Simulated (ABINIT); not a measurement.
# HgS (F-43m) in ABINIT: settings compared, part 2 of 2

ABINIT 10.8.3 (patched build). The steps go on from the part before.

## (4) Relaxation of cell and atoms, LDA

run.abi reads:

```
# Pseudopotentials
pp_dirpath "./"
pseudos "Hg.upf, S.upf"

# Structure
acell 7.8192648251 7.8192648251 7.8192648251
rprim
     0.0000000000     0.7071067812     0.7071067812
     0.7071067812     0.0000000000     0.7071067812
     0.7071067812     0.7071067812     0.0000000000
ntypat 2
znucl 80 16
natom 2
typat 1 2
chkprim 0
chksymtnons 0
tolsym 1.0e-6
xred
            0.0            0.0            0.0
            3/4            3/4            3/4

# Plane-wave basis
ecut 30.0
ecutsm 0.5

# k points
kptopt 1
ngkpt 6 6 6
nshiftk 1
shiftk 0.0 0.0 0.0

# Exchange and correlation
ixc 7

# Bands and occupations
nband 17
occopt 3
tsmear 0.05 eV

# SCF cycle
nstep 80
tolvrs 1.0e-12

# Output
iomode 3
prteig 0
prtebands 0
prtwf 0
prtden 0

# Relaxation
ionmov 2
optcell 2
ntime 50
tolmxf 2.0e-5
dilatmx 1.08
```

Potentials or basis: PseudoDojo NC SR LDA v0.4.1 standard.

The run is started by

```bash
> abinit run.abi > log 2>&1
```

run.abo:

```text
.Version 10.8.3 of ABINIT
 Symmetries : space group F-4 3 m (#216); Bravais cF (face-center cubic)
================================================================================
 Values of the parameters that define the memory need of the present run
     intxc =       0    ionmov =       2      iscf =       7    lmnmax =       7
     lnmax =       7     mgfft =      45  mpssoang =       4    mqgrid =    3001
     natom =       2  nloc_mem =       1    nspden =       1   nspinor =       1
    nsppol =       1      nsym =      24    n1xccc =    2501    ntypat =       2
    occopt =       3   xclevel =       1
       mpw =        3377          nfft =       91125          nkpt =          16
================================================================================
================================================================================

--------------------------------------------------------------------------------
------------- Echo of variables that govern the present computation ------------
--------------------------------------------------------------------------------
 -outvars: echo values of preprocessed input variables --------
            acell      7.8192648251E+00  7.8192648251E+00  7.8192648251E+00 Bohr
              amu      2.00590000E+02  3.20660000E+01
          chkprim           0
      chksymtnons           0
          dilatmx      1.08000000E+00
             ecut      3.00000000E+01 Hartree
           ecutsm      5.00000000E-01 Hartree
           ionmov           2
              ixc           7
         kptrlatt        6    0    0      0    6    0      0    0    6
          kptrlen      4.69155890E+01
            natom           2
            nband          17
            ngfft          45      45      45
             nkpt          16
            nstep          80
             nsym          24
            ntime          50
           ntypat           2
           occopt           3
          optcell           2
           prtden           0
        prtebands           0
           prteig           0
            prtwf           0
            rprim      0.0000000000E+00  7.0710678120E-01  7.0710678120E-01
                       7.0710678120E-01  0.0000000000E+00  7.0710678120E-01
                       7.0710678120E-01  7.0710678120E-01  0.0000000000E+00
          spgroup         216
           tolmxf      2.00000000E-05
           tolsym      1.00000000E-06
           tolvrs      1.00000000E-12
           tsmear      1.83746611E-03 Hartree
            typat      1  2
           xangst      0.0000000000E+00  0.0000000000E+00  0.0000000000E+00
                       4.3887749971E+00  4.3887749971E+00  4.3887749971E+00
            xcart      0.0000000000E+00  0.0000000000E+00  0.0000000000E+00
                       8.2935827727E+00  8.2935827727E+00  8.2935827727E+00
             xred      0.0000000000E+00  0.0000000000E+00  0.0000000000E+00
                       7.5000000000E-01  7.5000000000E-01  7.5000000000E-01
            znucl       80.00000   16.00000

================================================================================

 chkinp: Checking input parameters for consistency.

================================================================================
== DATASET  1 ==================================================================

--- !DatasetInfo
iteration_state: {dtset: 1, }
dimensions: {natom: 2, nkpt: 16, mband: 17, nsppol: 1, nspinor: 1, nspden: 1, mpw: 3377, }
cutoff_energies: {ecut:  30.0, pawecutdg:  -1.0, }
electrons: {nelect:   2.60000000E+01, charge:   0.00000000E+00, occopt:   3.00000000E+00, tsmear:   1.83746611E-03, }
meta: {optdriver: 0, ionmov: 2, optcell: 2, iscf: 7, paral_kgb: 0, }
...
[... 19 lines left out ...]
     nproj     2     2     2     1

- pspini: atom type   2  psp file is ./S.upf
  16.00000   6.00000  180309                  znucl, zion, pspdat
12 -1012 2 -1 1132                            pspcod,pspxc,lmax,lloc,mmax
     nproj     2     2     2     0

   1.01963320E+03                                ecore*ucvol(ha*bohr**3)
--------------------------------------------------------------------------------

================================================================================

=== [ionmov= 2] Broyden-Fletcher-Goldfarb-Shanno method (forces)
================================================================================

--- Iteration: ( 1/50) Internal Cycle: (1/1)
--------------------------------------------------------------------------------

---SELF-CONSISTENT-FIELD CONVERGENCE--------------------------------------------
[... 384 lines left out ...]
 Difference of energy with previous step (new-old):
           Absolute (Ha)=-5.61506E-08
           Relative     =-3.15825E-10

 At Broyd/MD step   4, gradients are converged :
  max grad (force/stress) = 6.6657E-07 < tolmxf= 2.0000E-05 ha/bohr (free atoms)

================================================================================

 ----iterations are completed or convergence reached----

 Mean square residual over all n,k,spin=   63.714E-16; max=  11.998E-13
 reduced coordinates (array xred) for    2 atoms
      -0.000000000000      0.000000000000     -0.000000000000
       0.750000000000      0.750000000000      0.750000000000
 rms dE/dt=  7.4375E-31; max dE/dt=  0.0000E+00; dE/dt below (all hartree)
    1      -0.000000000000     -0.000000000000     -0.000000000000
    2       0.000000000000      0.000000000000      0.000000000000

 cartesian coordinates (angstrom) at end:
    1      0.00000000000000    -0.00000000000000     0.00000000000000
    2      4.35819267562093     4.35819267562093     4.35819267562093

 cartesian forces (hartree/bohr) at end:
    1      0.00000000000000     0.00000000000000     0.00000000000000
    2     -0.00000000000000    -0.00000000000000    -0.00000000000000
 frms,max,avg= 4.7892239E-32 4.7892239E-32   0.000E+00  0.000E+00  0.000E+00 h/b

 cartesian forces (eV/Angstrom) at end:
    1      0.00000000000000     0.00000000000000     0.00000000000000
    2     -0.00000000000000    -0.00000000000000    -0.00000000000000
 frms,max,avg= 2.4627180E-30 2.4627180E-30   0.000E+00  0.000E+00  0.000E+00 e/A
 length scales=  7.764777805356  7.764777805356  7.764777805356 bohr
              =  4.108943459532  4.108943459532  4.108943459532 angstroms
 Fermi (or HOMO) energy (hartree) =   0.19170   Average Vxc (hartree)=  -0.37580
 Eigenvalues (hartree) for nkpt=  16  k points:
 kpt#   1, nband= 17, wtk=  0.00463, kpt=  0.0000  0.0000  0.0000 (reduced coord)
  -4.02513   -2.12177   -2.12177   -2.12177   -0.30385   -0.07695   -0.07695   -0.07695
  -0.04169   -0.04169    0.16646    0.19034    0.19034    0.19034    0.40373    0.40373
   0.40373
      occupation numbers for kpt#   1
   2.00000    2.00000    2.00000    2.00000    2.00000    2.00000    2.00000    2.00000
   2.00000    2.00000    2.00000    1.35576    1.35576    1.35576    0.00000    0.00000
   0.00000
 prteigrs : prtvol=0 or 1, do not print more k-points.

--- !EnergyTerms
iteration_state     : {dtset: 1, itime: 4, icycle: 1, }
comment             : Components of total free energy in Hartree
kinetic             :  5.15582910746566E+01
hartree             :  5.24662509998577E+01
xc                  : -3.06247795823036E+01
Ewald energy        : -9.97838859970033E+01
psp_core            :  3.08015000665601E+00
local_psp           : -1.61820996425740E+02
non_local_psp       :  7.33460411460211E+00
internal            : -1.77790365809274E+02
'-kT*entropy'       : -3.62359133653803E-05
total_energy        : -1.77790402045187E+02
total_energy_eV     : -4.83792330087985E+03
band_energy         : -2.13103545801790E+01
...

 Cartesian components of stress tensor (hartree/bohr^3)
  sigma(1 1)=  6.66571445E-09  sigma(3 2)=  0.00000000E+00
  sigma(2 2)=  6.66571445E-09  sigma(3 1)=  0.00000000E+00
  sigma(3 3)=  6.66571445E-09  sigma(2 1)=  0.00000000E+00

-Cartesian components of stress tensor (GPa)         [Pressure= -1.9611E-04 GPa]
- sigma(1 1)=  1.96112090E-04  sigma(3 2)=  0.00000000E+00
- sigma(2 2)=  1.96112090E-04  sigma(3 1)=  0.00000000E+00
- sigma(3 3)=  1.96112090E-04  sigma(2 1)=  0.00000000E+00

== END DATASET(S) ==============================================================
================================================================================

 -outvars: echo values of variables after computation  --------
            acell      7.7647778054E+00  7.7647778054E+00  7.7647778054E+00 Bohr
           etotal     -1.7779040205E+02
            fcart      4.7892239330E-32  4.7892239330E-32  4.7892239330E-32
                      -4.7892239330E-32 -4.7892239330E-32 -4.7892239330E-32
            rprim      0.0000000000E+00  7.0710678119E-01  7.0710678119E-01
                       7.0710678119E-01  0.0000000000E+00  7.0710678119E-01
                       7.0710678119E-01  7.0710678119E-01  0.0000000000E+00
           strten      6.6657144474E-09  6.6657144492E-09  6.6657144492E-09
                       0.0000000000E+00  0.0000000000E+00  0.0000000000E+00
           xangst      1.2495755011E-31 -1.7494057015E-31  2.4991510021E-32
                       4.3581926756E+00  4.3581926756E+00  4.3581926756E+00
             xred     -4.7308591662E-32  5.5910153782E-32 -1.2902343180E-32
                       7.5000000000E-01  7.5000000000E-01  7.5000000000E-01
 Calculation completed.
```

Results:

```
Free energy                            : -4837.9233 eV
Relaxed volume                         : 24.53 Å³/atom
Relaxed cell                           : a = 4.109 Å, b = 4.109 Å, c = 4.109 Å, α = 60.00°, β = 60.00°, γ = 60.00°
Space group after relaxing (to 0.05 Å) : F-43m (No. 216)
Energy gained by relaxing              : 2.2 meV/atom
Ionic steps                            : 4
Pressure after relaxing                : 0.0 GPa
Band gap on the k mesh                 : none (metal or under the smearing width)
```

The path:
```
step  energy change (eV)  largest force (eV/Å)  pressure (GPa)  volume (Å³)
   1              0.0000                0.0000           -1.35        50.09
   2             -0.0016                0.0000           -1.09        49.89
   3             -0.0045                0.0000            0.03        49.04
   4             -0.0045                0.0000            0.00        49.05
```

Final structure:
```
Hg S
1.0
     0.00000    2.90546    2.90546
     2.90546    0.00000    2.90546
     2.90546    2.90546    0.00000
Hg S
1 1
Direct
  0.00000 0.00000 0.00000
  0.75000 0.75000 0.75000
```

## (5) Single point, LDA (cell relaxed)

run.abi reads:

```
# Pseudopotentials
pp_dirpath "./"
pseudos "Hg.upf, S.upf"

# Structure
acell 3*1.0 Angstrom
rprim
     0.0000000000     2.9054617900     2.9054617900
     2.9054617900     0.0000000000     2.9054617900
     2.9054617900     2.9054617900     0.0000000000
ntypat 2
znucl 80 16
natom 2
typat 1 2
xred
     0.0000000000     0.0000000000     0.0000000000
     0.7500000000     0.7500000000     0.7500000000
chkprim 0
chksymtnons 0
tolsym 1.0e-6

# Plane-wave basis
ecut 30.0

# k points
kptopt 1
ngkpt 6 6 6
nshiftk 1
shiftk 0.0 0.0 0.0

# Exchange and correlation
ixc 7

# Bands and occupations
nband 17
occopt 3
tsmear 0.05 eV

# SCF cycle
nstep 100
tolvrs 1.0e-10

# Output
iomode 3
prtwf 0
prtden 0
prteig 0
prtebands 0
enunit 2
prtvol 2
```

Potentials or basis: PseudoDojo NC SR LDA v0.4.1 standard.

The run is started by

```bash
> abinit run.abi > log 2>&1
```

run.abo:

```text
.Version 10.8.3 of ABINIT
 Symmetries : space group F-4 3 m (#216); Bravais cF (face-center cubic)
================================================================================
 Values of the parameters that define the memory need of the present run
     intxc =       0    ionmov =       0      iscf =       7    lmnmax =       7
     lnmax =       7     mgfft =      40  mpssoang =       4    mqgrid =    3001
     natom =       2  nloc_mem =       1    nspden =       1   nspinor =       1
    nsppol =       1      nsym =      24    n1xccc =    2501    ntypat =       2
    occopt =       3   xclevel =       1
       mpw =        2631          nfft =       64000          nkpt =          16
================================================================================
================================================================================

--------------------------------------------------------------------------------
------------- Echo of variables that govern the present computation ------------
--------------------------------------------------------------------------------
 -outvars: echo values of preprocessed input variables --------
            acell      1.8897261259E+00  1.8897261259E+00  1.8897261259E+00 Bohr
              amu      2.00590000E+02  3.20660000E+01
          chkprim           0
      chksymtnons           0
             ecut      3.00000000E+01 Hartree
           enunit           2
              ixc           7
         kptrlatt        6    0    0      0    6    0      0    0    6
          kptrlen      4.65886669E+01
            natom           2
            nband          17
            ngfft          40      40      40
[... 424 lines left out ...]
kinetic             :  5.15583413031490E+01
hartree             :  5.24663186061916E+01
xc                  : -3.06247961577748E+01
Ewald energy        : -9.97838857822629E+01
psp_core            :  3.08014998677004E+00
local_psp           : -1.61821186607917E+02
non_local_psp       :  7.33467360563236E+00
internal            : -1.77790385046212E+02
'-kT*entropy'       : -3.62351217717846E-05
total_energy        : -1.77790421281333E+02
total_energy_eV     : -4.83792382432204E+03
band_energy         : -2.13102995880260E+01
...

 Cartesian components of stress tensor (hartree/bohr^3)
  sigma(1 1)=  4.71112664E-06  sigma(3 2)=  0.00000000E+00
  sigma(2 2)=  4.71112664E-06  sigma(3 1)=  0.00000000E+00
  sigma(3 3)=  4.71112664E-06  sigma(2 1)=  0.00000000E+00

-Cartesian components of stress tensor (GPa)         [Pressure= -1.3861E-01 GPa]
- sigma(1 1)=  1.38606131E-01  sigma(3 2)=  0.00000000E+00
- sigma(2 2)=  1.38606131E-01  sigma(3 1)=  0.00000000E+00
- sigma(3 3)=  1.38606131E-01  sigma(2 1)=  0.00000000E+00

== END DATASET(S) ==============================================================
================================================================================

 -outvars: echo values of variables after computation  --------
            acell      1.8897261259E+00  1.8897261259E+00  1.8897261259E+00 Bohr
           etotal     -1.7779042128E+02
            fcart     -1.9156895691E-31 -1.9156895691E-31 -1.9156895691E-31
                       1.9156895691E-31  1.9156895691E-31  1.9156895691E-31
            rprim      0.0000000000E+00  2.9054617900E+00  2.9054617900E+00
                       2.9054617900E+00  0.0000000000E+00  2.9054617900E+00
                       2.9054617900E+00  2.9054617900E+00  0.0000000000E+00
           strten      4.7111266419E-06  4.7111266419E-06  4.7111266419E-06
                       0.0000000000E+00  0.0000000000E+00  0.0000000000E+00
           xangst      0.0000000000E+00  0.0000000000E+00  0.0000000000E+00
                       4.3581926850E+00  4.3581926850E+00  4.3581926850E+00
             xred      0.0000000000E+00  0.0000000000E+00  0.0000000000E+00
                       7.5000000000E-01  7.5000000000E-01  7.5000000000E-01
 Calculation completed.
```

What came out:

```yaml
Free_energy: -4837.9238 eV
Pressure: -0.1 GPa
Band_gap_on_the_k_mesh: none (metal or under the smearing width)
Valence_electrons_inside_the_program's_atomic_spheres: Hg 16.53; S 3.87
```

Spin-orbit coupling is left out, which matters for the levels of Hg.

## (6) Overview

| task | level | potentials or basis | cell | cutoff (eV) | cell freedom (optcell) | optimiser (ionmov) | cutoff smearing ecutsm (Ha) | force stop (Ha/bohr) | gap on the mesh (eV) | pressure (GPa) |
| --- | --- | --- | --- | --- | --- | --- | --- | --- | --- | --- |
| single point | PBEsol | PseudoDojo NC SR PBEsol v0.4.1 standard | as given | 789 | - | - | - | - | none | 0.4 |
| single point | PBE | PseudoDojo NC SR PBE v0.4.1 standard | as given | 789 | - | - | - | - | none | - |
| relaxation of cell and atoms | LDA | PseudoDojo NC SR LDA v0.4.1 standard | relaxed | 816 | 2 | 2 | 0.5 | 2e-05 | none | 0.0 |
| single point | LDA | PseudoDojo NC SR LDA v0.4.1 standard | cell relaxed | 816 | - | - | - | - | none | -0.1 |

Alike in all rows: no spin polarisation; k mesh 6 × 6 × 6; smearing fermi-dirac 0.05 eV.

Total energies depend on the potentials used, so only differences within one code and one set of settings carry meaning.
